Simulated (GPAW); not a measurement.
Crystal: In.

```
In
1.0
    -1.62547    1.62547    2.47370
     1.62547   -1.62547    2.47370
     1.62547    1.62547   -2.47370
In
1
Direct
  0.00000 0.00000 0.00000
```

```yaml
Program: GPAW 26.7.0
Task: relaxation of cell and atoms
Functional: PBEsol
Dispersion: D3(BJ)
Potentials_or_basis: PAW data sets generated in the run's folder for this functional
Cutoff: 600 eV
Basis: pw
k_mesh: 10 × 10 × 10
Occupations: fermi-dirac, width 0.05 eV
Spin: no spin polarisation
```

At the start: pressure -3.6 GPa; volume 26.14 Å³/atom.

Question: How do energy, volume and symmetry change on relaxing?

Answer: Over 8 steps the energy falls by 35.7 meV/atom and the volume is 24.15 Å³/atom (-7.6 %); space group Fm-3m (No. 225, to 0.05 Å).

The path:
| step | energy change (eV) | largest force (eV/Å) | pressure (GPa) | volume (Å³) |
| --- | --- | --- | --- | --- |
| 1 | 0.0000 | 0.0000 | -3.58 | 26.14 |
| 2 | -0.0144 | 0.0000 | -2.63 | 25.50 |
| 3 | -0.0297 | 0.0000 | 0.95 | 23.74 |
| 4 | -0.0311 | 0.0000 | 0.34 | 23.99 |
| 5 | -0.0335 | 0.0000 | -0.18 | 24.21 |
| 6 | -0.0352 | 0.0000 | -0.62 | 24.42 |
| 7 | -0.0356 | 0.0000 | -0.26 | 24.26 |
| 8 | -0.0357 | 0.0000 | 0.00 | 24.15 |

Final structure:
```xyz
1
Lattice="-1.6198 1.6198 2.3007 1.6198 -1.6198 2.3007 1.6198 1.6198 -2.3007" Properties=species:S:1:pos:R:3 pbc="T T T"
In    0.0000    0.0000    0.0000
```

Caveat: the real-space grid changes only in steps as the cell moves; pairwise dispersion overbinds metals, which lowers pressure and volume.

Time and hardware: the PBEsol+D3(BJ) cell relaxation behind this took 1.8 min of wall time on one thread of Arm Neoverse V2. The host was shared, so the time is rough.
